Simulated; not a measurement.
# NbRh (Pmma): a series of runs

Runs on NbRh. Level: LDA. Tasks: single point, equation of state.

Program: an electronic-structure code. These are calculated values, not measurements. Logs are shortened: lines on timing, memory, paths and dates and some standing lists are left out, and cuts for length are marked.

### 1 The crystal as given

Symmetry: Pmma, No. 51, orthorhombic system. Conventional cell: a = 4.510 Å, b = 2.813 Å, c = 4.808 Å, α = 90.00°, β = 90.00°, γ = 90.00°. Around Rh (site symmetry mm2) lie 8 Nb at 2.74 to 2.83 Å and 4 Rh at 2.80 to 2.81 Å. Nb (site symmetry mm2) is surrounded by 8 Rh at 2.74 to 2.83 Å and 4 Nb at 2.81 to 2.85 Å.

### 2 Single point, LDA, 14.33 Å³/atom (volume scaled by 0.94)

Contents of input.yaml:

```yaml
crystal:
  lattice:
    - [4.4179333503, 0.0, 0.0]
    - [0.0, 2.7555757238, 0.0]
    - [0.0, 0.0, 4.7098500107]
  atoms:
    - { symbol: Rh, position: [0.75, 0.5, 0.328] }
    - { symbol: Rh, position: [0.25, 0.5, 0.672] }
    - { symbol: Nb, position: [0.75, 0.0, 0.818] }
    - { symbol: Nb, position: [0.25, 0.0, 0.182] }
hamiltonian:
  xc: lda
  pseudopotentials: { kind: paw }
kpoints:
  mp_grid: { grid: [6, 9, 6] }
scf:
  occupations: { method: fermi_dirac, width: 0.05 }
output:
  forces: true
  stress: true
  eigenvalues: true
```

Potentials or basis: built-in PAW.

Command:

```console
$ dft run input.yaml --threads 2 --pin off --max-ram 5632MiB --backend cpu --events-out ev --progress --plain --runs-dir out
```

Standard output:

```text
Warning: RAYON_NUM_THREADS=2 ignored (pool sized by the plan → 2); use --threads N
Engine: dft, x86_64-unknown-linux-gnu
Pseudopotentials: kind: paw
Pseudopotential: Rh, paw, valence charge 17, recommended cutoff 420 eV (normal), Rh.paw
Pseudopotential: Nb, paw, valence charge 13, recommended cutoff 420 eV (normal), Nb.paw
Functional definition: SPW92
  exchange = slater_x
  correlation = pw_c
Crystal: 4 atoms, lattice volume = 57.337 Å³
Basis set: ecut = 420 eV, 1129 PW (Γ)
Bands: 36, of which v1, the nominal top of the filled ones, is band 30 counted from 1 (29 counted from 0)
Symmetry: 8 space group operations
Space group: Pmma (ITA 51), of the structure as read, at distance tolerance 3.9e-5 Å
k-points: 80 of 324
Non-local potential: Rh, projectors of the file, l = 0: 3, l = 1: 2, l = 2: 2, l = 3: 1
Non-local potential: Nb, projectors of the file, l = 0: 3, l = 1: 2, l = 2: 2, l = 3: 1
PAW form: soft (Blöchl's): semilocal exchange-correlation on the pseudo side does not see the compensation charge
PAW frozen core: Rh, regenerated for the run's functional, and the local potential with it (the file was generated under x = pbe(κ = 0.804, μ = 0.2195149727645171), c = pbe(β = 0.06672455060314922))
PAW frozen core: Nb, regenerated for the run's functional, and the local potential with it (the file was generated under x = pbe(κ = 0.804, μ = 0.2195149727645171), c = pbe(β = 0.06672455060314922))
PAW one-centre angular grid: Rh, 590 points (default); XC on 64 Gauss nodes
PAW one-centre angular grid: Nb, 590 points (default); XC on 64 Gauss nodes
Initial density: superposition of atomic densities (neutral atoms: chi_scale 0, normalization atom), corrected by the library's trained network
Initial wavefunctions: pseudopotential atomic-orbital guess
Functional: x = slater, c = lda
SCF iter   1: F=—  HF=-21443.947740 eV  |F-HF|=—  |Δ(HF+E_count)|=         —  Δρ=1.01e-2  dr2=1.99e-2  ethr=1.77e-3  ⟨swp⟩=5.4  Hψ=9860  notcnv=0
preconditioner: auto → Kerker (q_TF=auto, 2.749 Å⁻¹)  [metal: Δε(μ)=0.010 eV  Ē_g=5.073 eV  σ=0.050 eV  W_gap=0.05  n_scr=20 (ndim 8)  ℏωp=25.9 eV  f_vac=0.000  D(μ)=4.51/eV (n_scr^D=46)]
SCF iter   2: F=—  HF=-21443.945921 eV  |F-HF|=—  |Δ(HF+E_count)|=   1.82e-3  Δρ=5.38e-3  dr2=6.63e-3  ethr=3.32e-5  ⟨swp⟩=1.7  Hψ=3841  notcnv=0
SCF iter   3: F=—  HF=-21443.944522 eV  |F-HF|=—  |Δ(HF+E_count)|=   1.40e-3  Δρ=6.64e-4  dr2=1.58e-4  ethr=1.11e-5  ⟨swp⟩=2.5  Hψ=4875  notcnv=0
SCF iter   4: F=—  HF=-21443.944494 eV  |F-HF|=—  |Δ(HF+E_count)|=   2.88e-5  Δρ=1.34e-4  dr2=8.02e-6  ethr=2.63e-7  ⟨swp⟩=2.5  Hψ=3961  notcnv=0
SCF iter   5: F=—  HF=-21443.944493 eV  |F-HF|=—  |Δ(HF+E_count)|=   9.46e-7  Δρ=3.07e-5  dr2=3.93e-7  ethr=1.34e-8  ⟨swp⟩=2.0  Hψ=3911  notcnv=0
SCF iter   6: F=-21443.944493 eV  HF=-21443.944493 eV  |F-HF|=9.25e-9  |Δ(HF+E_count)|=   7.14e-8  Δρ=7.44e-6  dr2=2.02e-8  ethr=1.67e-10  ⟨swp⟩=5.1  Hψ=10080  notcnv=0
SCF 1 converged in 6 iterations: F = -21443.944493 eV  dr2 = 2.02e-8
SCF converged after 6 iterations
Free energy (F): -21443.944493 eV
Harris-Foulkes:  -21443.944493 eV  (|F-HF|=9.25e-9)
Internal energy: -21443.907898 eV  (E = F + TS)
E sigma→0 (E₀):  -21443.926195 eV
Entropy (-TS):   -0.036594 eV (-9.149 meV/atom)
Fermi energy:    22.179985 eV
--- Per-component energies (eV) ---
  E_band       = -211.492306
  E_kinetic    = 1954.358733
  E_local      = -4528.948448  (includes V_loc(G=0)·N_el)
  E_nonlocal   = 969.288272
  E_hartree    = 1578.170202
  E_xc         = -797.065850
  E_vxc        = -990.710798  (∫ρ·V_xc dr)
  E_paw        = -12858.933672  (= ΣΔE_a)
  E_vpaw       = -771.827433  (= ΣTr[D̂ρ^β])
  E_aug_tail   = 0.001519  (compensation charges beyond the density's cutoff)
  E_ewald      = -7762.875008
  E_core_change = 2.096353  (= ΣΔE_core)
  E_smearing   = -0.036594  (= −TS)
  E_closure    = -0.000000  (closes the sum)
  Σ components = -21443.944493   (vs F -21443.944493, Δ=0.00e0)
--- Forces (eV/Å), atoms counted from 1 ---
  atom   1  Rh     0.00000000     0.00000000    -0.71395270
  atom   2  Rh     0.00000000     0.00000000     0.71395270
  atom   3  Nb     0.00000000     0.00000000    -0.26868795
  atom   4  Nb     0.00000000     0.00000000     0.26868795
  max |Σ_I F_I| component: 0.00e0 eV/Å
--- Stress (GPa, compression-positive) ---
       13.126705       0.000000       0.000000
        0.000000       9.363161       0.000000
        0.000000       0.000000      18.741602
  P = ⅓ Tr σ = 13.7438 GPa (137.438 kbar)
--- Band table (eV; the first three rows and the last of 80) ---
  k-point 0: bands = ["-56.3024", "-56.2706", "-32.3935", "-32.2501", "-24.3959", "-24.3448", "-24.2408", "-24.1804", "-24.1289", "-24.0968", "-8.8738", "-8.7263", "-8.3355", "-8.1897", "-7.8567", "-7.7528", "14.7559", "16.4376", "16.4530", "16.8330", "17.1817", "19.4654", "19.6290", "19.7022", "20.3838", "20.4065", "20.5001", "20.8120", "21.4807", "22.0293", "22.1406", "22.4532", "23.8806", "25.4423", "25.8389", "26.1441"]
  k-point 1: bands = ["-56.3023", "-56.2707", "-32.3946", "-32.2510", "-24.3948", "-24.3411", "-24.2376", "-24.1814", "-24.1286", "-24.0971", "-8.8717", "-8.7277", "-8.3571", "-8.1931", "-7.8583", "-7.7532", "15.0296", "16.5526", "16.6468", "17.0268", "17.2265", "19.4910", "19.5239", "19.8644", "20.3343", "20.3789", "20.5302", "20.7345", "21.3665", "21.6913", "21.9066", "22.2787", "23.0643", "25.7796", "25.7965", "26.2776"]
  k-point 2: bands = ["-56.3021", "-56.2709", "-32.3968", "-32.2528", "-24.3927", "-24.3336", "-24.2313", "-24.1835", "-24.1279", "-24.0975", "-8.8673", "-8.7289", "-8.4018", "-8.1998", "-7.8615", "-7.7539", "15.7541", "16.8019", "17.0510", "17.3118", "17.5558", "19.0592", "19.6697", "19.8442", "20.2566", "20.2900", "20.5509", "20.7986", "20.8326", "21.1740", "21.5858", "21.8856", "22.5144", "24.6685", "25.0112", "25.5021"]
  k-point 79: bands = ["-56.2587", "-56.2587", "-32.1649", "-32.1649", "-24.4243", "-24.4243", "-24.3482", "-24.3482", "-24.1627", "-24.1627", "-9.0263", "-9.0263", "-8.6987", "-8.6987", "-8.0842", "-8.0842", "16.5148", "16.5148", "16.6367", "16.6367", "18.0402", "18.0402", "18.0856", "18.0856", "21.0155", "21.0155", "22.5614", "22.5614", "23.0035", "23.0035", "24.1090", "24.1090", "24.6950", "24.6950", "26.2771", "26.2771"]
```

It took 1.7 s on 2 threads of Intel Xeon 6975P-C (Granite Rapids), shared host; peak memory 0.47 GiB.

Results:

```
Free energy            : -21443.9445 eV
Pressure               : 13.7 GPa
Largest force          : 0.714 eV/Å
Band gap on the k mesh : none (metal or under the smearing width)
```

Caveat: the PAW data sets come from PBE, with cores solved anew for the run's functional, which leaves a small shift of forces and pressure.

### 3 Single point, LDA, 14.64 Å³/atom (volume scaled by 0.96)

Edit input.yaml of step 2 so:

```diff
@@ -2,5 +2,5 @@
   lattice:
-    - [4.4179333503, 0.0, 0.0]
-    - [0.0, 2.7555757238, 0.0]
-    - [0.0, 0.0, 4.7098500107]
+    - [4.4490465821, 0.0, 0.0]
+    - [0.0, 2.774981826, 0.0]
+    - [0.0, 0.0, 4.7430190614]
   atoms:
```

Potentials or basis: built-in PAW.

Command:

```console
$ dft run input.yaml --threads 2 --pin off --max-ram 5632MiB --backend cpu --events-out ev --progress --plain --runs-dir out
```

Run time: 1.8 s. Hardware: 2 threads of Intel Xeon 6975P-C (Granite Rapids), shared host; peak memory 0.47 GiB.

The run converged. Its results:

```
Free energy            : -21444.0245 eV
Pressure               : 7.4 GPa
Largest force          : 0.690 eV/Å
Band gap on the k mesh : none (metal or under the smearing width)
```

Caveat: the PAW data sets come from PBE, with cores solved anew for the run's functional, which leaves a small shift of forces and pressure.

### 4 Single point, LDA, 14.94 Å³/atom (volume scaled by 0.98)

Edit input.yaml of step 3 so:

```diff
@@ -2,5 +2,5 @@
   lattice:
-    - [4.4490465821, 0.0, 0.0]
-    - [0.0, 2.774981826, 0.0]
-    - [0.0, 0.0, 4.7430190614]
+    - [4.4797306316, 0.0, 0.0]
+    - [0.0, 2.7941202365, 0.0]
+    - [0.0, 0.0, 4.7757305713]
   atoms:
```

Command:

```console
$ dft run input.yaml --threads 2 --pin off --max-ram 5632MiB --backend cpu --events-out ev --progress --plain --runs-dir out
```

Run time: 2.1 s. Hardware: 2 threads of Intel Xeon 6975P-C (Granite Rapids), shared host; peak memory 0.47 GiB.

Results (log left out):

* Free energy: -21444.0588 eV
* Pressure: 1.7 GPa
* Largest force: 0.667 eV/Å
* Band gap on the k mesh: none (metal or under the smearing width)

Caveat: the PAW data sets come from PBE, with cores solved anew for the run's functional, which leaves a small shift of forces and pressure.

### 5 Single point, LDA, 15.25 Å³/atom

Edit input.yaml of step 4 so:

```diff
@@ -2,5 +2,5 @@
   lattice:
-    - [4.4797306316, 0.0, 0.0]
-    - [0.0, 2.7941202365, 0.0]
-    - [0.0, 0.0, 4.7757305713]
+    - [4.51, 0.0, 0.0]
+    - [0.0, 2.813, 0.0]
+    - [0.0, 0.0, 4.808]
   atoms:
```

Command:

```console
$ dft run input.yaml --threads 2 --pin off --max-ram 5632MiB --backend cpu --events-out ev --progress --plain --runs-dir out
```

It took 2 s on 2 threads of Intel Xeon 6975P-C (Granite Rapids), shared host; peak memory 0.47 GiB.

Results (log left out):

```yaml
Free_energy: -21444.0520 eV
Pressure: -3.4 GPa
Largest_force: 0.647 eV/Å
Band_gap_on_the_k_mesh: none (metal or under the smearing width)
```

Caveat: the PAW data sets come from PBE, with cores solved anew for the run's functional, which leaves a small shift of forces and pressure.

### 6 Single point, LDA, 15.55 Å³/atom (volume scaled by 1.02)

Edit input.yaml of step 5 so:

```diff
@@ -2,5 +2,5 @@
   lattice:
-    - [4.51, 0.0, 0.0]
-    - [0.0, 2.813, 0.0]
-    - [0.0, 0.0, 4.808]
+    - [4.5398684201, 0.0, 0.0]
+    - [0.0, 2.831629682, 0.0]
+    - [0.0, 0.0, 4.8398419876]
   atoms:
@@ -21 +21,5 @@
   eigenvalues: true
+  write_density: true
+  write_potential: true
+  elf: true
+  volumetric_format: npy
```

Potentials or basis: built-in PAW.

Command:

```console
$ dft run input.yaml --threads 2 --pin off --max-ram 5632MiB --backend cpu --events-out ev --progress --plain --runs-dir out
```

Run time: 2.9 s. Hardware: 2 threads of Intel Xeon 6975P-C (Granite Rapids), shared host; peak memory 0.49 GiB.

Results (log left out):

- Free energy: -21444.0085 eV
- Pressure: -8.0 GPa
- Largest force: 0.628 eV/Å
- Band gap on the k mesh: none (metal or under the smearing width)

Caveat: the PAW data sets come from PBE, with cores solved anew for the run's functional, which leaves a small shift of forces and pressure.

### 7 Single point, LDA, 15.86 Å³/atom (volume scaled by 1.04)

Edit input.yaml of step 6 so:

```diff
@@ -2,5 +2,5 @@
   lattice:
-    - [4.5398684201, 0.0, 0.0]
-    - [0.0, 2.831629682, 0.0]
-    - [0.0, 0.0, 4.8398419876]
+    - [4.5693489112, 0.0, 0.0]
+    - [0.0, 2.8500174029, 0.0]
+    - [0.0, 0.0, 4.8712704136]
   atoms:
@@ -21,5 +21 @@
   eigenvalues: true
-  write_density: true
-  write_potential: true
-  elf: true
-  volumetric_format: npy
```

Command:

```console
$ dft run input.yaml --threads 2 --pin off --max-ram 5632MiB --backend cpu --events-out ev --progress --plain --runs-dir out
```

Run time: 2.1 s. Hardware: 2 threads of Intel Xeon 6975P-C (Granite Rapids), shared host; peak memory 0.49 GiB.

Results (log left out):

| Quantity | Value |
| --- | --- |
| Free energy | -21443.9320 eV |
| Pressure | -12.0 GPa |
| Largest force | 0.611 eV/Å |
| Band gap on the k mesh | none (metal or under the smearing width) |

Caveat: the PAW data sets come from PBE, with cores solved anew for the run's functional, which leaves a small shift of forces and pressure.

### 8 Single point, LDA, 16.16 Å³/atom (volume scaled by 1.06)

Edit input.yaml of step 7 so:

```diff
@@ -2,5 +2,5 @@
   lattice:
-    - [4.5693489112, 0.0, 0.0]
-    - [0.0, 2.8500174029, 0.0]
-    - [0.0, 0.0, 4.8712704136]
+    - [4.5984538291, 0.0, 0.0]
+    - [0.0, 2.8681708695, 0.0]
+    - [0.0, 0.0, 4.9022984502]
   atoms:
```

Command:

```console
$ dft run input.yaml --threads 2 --pin off --max-ram 5632MiB --backend cpu --events-out ev --progress --plain --runs-dir out
```

Wall time 2.2 s (2 threads of Intel Xeon 6975P-C (Granite Rapids), shared host); peak memory 0.48 GiB.

Results (log left out):

| Property | Result |
| --- | --- |
| Free energy | -21443.8261 eV |
| Pressure | -15.7 GPa |
| Largest force | 0.595 eV/Å |
| Band gap on the k mesh | none (metal or under the smearing width) |

Caveat: the PAW data sets come from PBE, with cores solved anew for the run's functional, which leaves a small shift of forces and pressure.

### 9 Equation of state, LDA

Potentials or basis: built-in PAW.

No new run: the results of the series are fitted here.

Results:

| Property | Result |
| --- | --- |
| Equilibrium volume | 15.04 Å³/atom |
| Bulk modulus at fixed shape and positions | 256 GPa |
| Pressure derivative of the bulk modulus | 4.4 |

Energy against volume, from the lowest point:
```tsv
volume (Å³/atom)	energy (meV/atom)
14.334	28.57
14.639	8.57
14.944	0.00
15.249	1.69
15.554	12.58
15.859	31.69
16.164	58.17
```

Caveat: the cell was scaled at fixed shape and fractional positions, which overstates the stiffness of a crystal with free parameters, most of all of layers and chains.
